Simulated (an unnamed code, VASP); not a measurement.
**InAs: VASP beside the unnamed code**

Contents of INCAR:

```
SYSTEM = InAs
PREC = Accurate ; ENCUT = 600
EDIFF = 1E-6 ; ISMEAR = -1
SIGMA = 0.05 ; LREAL = .FALSE.
LASPH = .TRUE. ; NELM = 100
ALGO = Fast ; ISIF = 3
LWAVE = .FALSE. ; LCHARG = .FALSE.
GGA = RE ; IVDW = 13
IBRION = 2 ; NSW = 60
EDIFFG = -0.01
```

The input KPOINTS:

```
Automatic mesh
0
G
  7 7 4
  0 0 0
```

The input POSCAR:

```
InAs
1.0
    4.3113997005      0.0000000000      0.0000000000
   -2.1556998503      3.7337816665      0.0000000000
    0.0000000000      0.0000000000      7.0887855800
In As
2 2
Direct
    0.3333333333      0.6666666667      0.0005881400
    0.6666666667      0.3333333333      0.5005881400
    0.3333333333      0.6666666667      0.3749118600
    0.6666666667      0.3333333333      0.8749118600
```

Contents of input.yaml:

```yaml
crystal:
  lattice:
    - [4.3113997005, 0.0, 0.0]
    - [-2.1556998503, 3.7337816665, 0.0]
    - [0.0, 0.0, 7.08878558]
  atoms:
    - { symbol: In, position: [0.3333333333, 0.6666666667, 0.00058814] }
    - { symbol: In, position: [0.6666666667, 0.3333333333, 0.50058814] }
    - { symbol: As, position: [0.3333333333, 0.6666666667, 0.37491186] }
    - { symbol: As, position: [0.6666666667, 0.3333333333, 0.87491186] }
hamiltonian:
  xc: revpbe
  pseudopotentials: { kind: paw }
  dispersion: d4
kpoints:
  mp_grid: { grid: [7, 7, 4] }
scf:
  occupations: { method: fermi_dirac, width: 0.05 }
output:
  forces: true
  stress: true
relax:
  f_tol: 0.01
  max_steps: 40
  cell: { stress_tol: 0.05 }
```

Measurements of this composition are mostly on another form, of space group No. 216.

Alike in both runs: task relaxation of cell and atoms; functional revPBE; dispersion D4; k mesh 7 × 7 × 4; occupations fermi-dirac, width 0.05 eV; no spin polarisation.

|  | VASP | unnamed code |
| --- | --- | --- |
| version | VASP 6.6.1 | unnamed code |
| potentials or method | VASP PAW PBE potentials, release 64 (In_d, As) | unnamed-code PAW |
| plane-wave cutoff (eV) | 600 | 420 |
| valence electrons in the cell | 36 | 56 |

VASP gave:

| Item | Value |
| --- | --- |
| relaxed volume (Å³/atom) | 28.49 |
| relaxed cell length with the largest relative difference (Å) | 4.310 |

Q: What did the unnamed code give for the same quantities?

A: Relaxed volume (Å³/atom): 28.44; relaxed cell length with the largest relative difference (Å): 4.306.

The two sets of potentials don't hold the same shells in valence.

Caveats: the PAW data sets were made with another functional, which shifts forces and pressure a little (VASP); pairwise dispersion overbinds metals, which lowers pressure and volume (VASP); the plane-wave basis is chosen anew once the cell has moved, so the energies of steps on either side of that aren't comparable (unnamed code); the PAW data sets come from PBE, with cores solved anew for the run's functional, which leaves a small shift of forces and pressure (unnamed code).

How long it took:

|  | VASP | unnamed code |
| --- | --- | --- |
| wall time | not given | 20 s |
| run on | 1 core | 2 threads |
| processor | AMD EPYC 9R45 (Zen 5) | Intel Xeon at 2.5 GHz (Skylake/Cascade Lake) |
| launch command | `mpirun -np 1 vasp_std > vasp.out` | `dft run input.yaml --threads 2 --pin off --max-ram 5632MiB --backend cpu --events-out ev --progress --plain --runs-dir out` |

Each time is that of a single run on a host shared with other jobs, which can slow it. The unnamed code's time covers its whole relaxation, of 4 steps. The unnamed code was a development build. These times show the scale of the cost.
